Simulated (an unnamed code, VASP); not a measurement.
**One calculation of HCl, two programs**

```
H Cl
1.0
     3.92882    0.00000    0.00000
     0.00000    3.94124    0.00000
     0.00000    0.00000    5.25631
H Cl
2 2
Direct
  0.00000 0.00000 0.71040
  0.50000 0.50000 0.21040
  0.00000 0.00000 0.95760
  0.50000 0.50000 0.45760
```

Alike in both runs: task single point; functional PBEsol; k mesh 6 × 6 × 4; occupations gaussian, width 0.02 eV; no spin polarisation.

```csv
,VASP,unnamed code
version,VASP 6.6.1,unnamed code
potentials or method,"VASP PAW PBE potentials, release 64 (H, Cl)","scalar-relativistic, plane waves, PAW"
plane-wave cutoff (eV),520,420
valence electrons in the cell,16,16
```

VASP gave:

* gap on the k mesh at the Fermi level (eV): 5.09
* least direct gap on the mesh (eV): 5.09
* pressure (GPa): -0.3
* largest component of the traceless stress (GPa): 0.28
* rms of the force components (eV/Å): 0.059

Problem. Estimate the unnamed code's values.

Solution. gap on the k mesh at the Fermi level (eV): 5.06; least direct gap on the mesh (eV): 5.06; pressure (GPa): 0.0; largest component of the traceless stress (GPa): 0.05; rms of the force components (eV/Å): 0.002.

Atom by atom the forces differ by 0.058 eV/Å (rms over components). The functional is the same, so the differences come from potentials, cutoffs and numerics.

Caveats: the PAW data sets were made with another functional, which shifts forces and pressure a little (VASP). A k mesh can miss the band edges.
